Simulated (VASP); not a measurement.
Write the native input for VASP 6.6.1 that does the following.

| Item | Value |
| --- | --- |
| Task | single point |
| Functional | PBE |
| Potentials or basis | VASP PAW PBE potentials, release 64 (Ti_pv, S) |
| Cutoff | 520 eV |
| k mesh | 5 × 5 × 5 |
| Occupations | gaussian, width 0.05 eV |
| Spin | no spin polarisation |
| Further INCAR settings | ALGO = Normal; EDIFF = 1e-06; NBANDS = 56 |

The structure of TiS2 lies in POSCAR:

```
TiS2
6.9356
    0.000000000000      0.707111087837      0.707111087837
    0.707111087837      0.000000000000      0.707111087837
    0.707111087837      0.707111087837      0.000000000000
Ti S
4 8
Direct
    0.6250000000      0.6250000000      0.6250000000
    0.1250000000      0.6250000000      0.6250000000
    0.6250000000      0.1250000000      0.6250000000
    0.6250000000      0.6250000000      0.1250000000
    0.8724209500      0.8724209500      0.3827371500
    0.8724209500      0.3827371500      0.8724209500
    0.3827371500      0.8724209500      0.8724209500
    0.3775790500      0.3775790500      0.3775790500
    0.3775790500      0.8672628500      0.3775790500
    0.3775790500      0.3775790500      0.8672628500
    0.8672628500      0.3775790500      0.3775790500
    0.8724209500      0.8724209500      0.8724209500
```

Measurements of this composition are mostly on another form, of space group No. 164.

These files were run (other wordings do the same):

INCAR

```
  PREC = Accurate
  ENCUT = 520
  EDIFF = 1E-6
  ISMEAR = 0
  SIGMA = 0.05
  LREAL = F
  LASPH = T
  NELM = 100
  ALGO = Normal
  ISIF = 2
  LWAVE = F
  LCHARG = F
  GGA = PE
  NBANDS = 56
```

KPOINTS

```
regular mesh
0
Gamma
  5 5 5
```

Potentials or basis: VASP PAW PBE potentials, release 64 (Ti_pv, S).

Launch:

```sh
$ cat potpaw_PBE.64/Ti_pv/POTCAR potpaw_PBE.64/S/POTCAR > POTCAR
$ mpirun -np 1 vasp_std > vasp.out
```

Results of the run:

```yaml
Pressure: 0.7 GPa
Largest_force: 0.114 eV/Å
Band_gap_on_the_k_mesh: none (metal or under the smearing width)
```

Wall time 2.4 min on 1 thread of Intel(R) Xeon(R) Platinum 8488C (Sapphire Rapids), with other jobs on the host, peak memory 0.45 GiB.
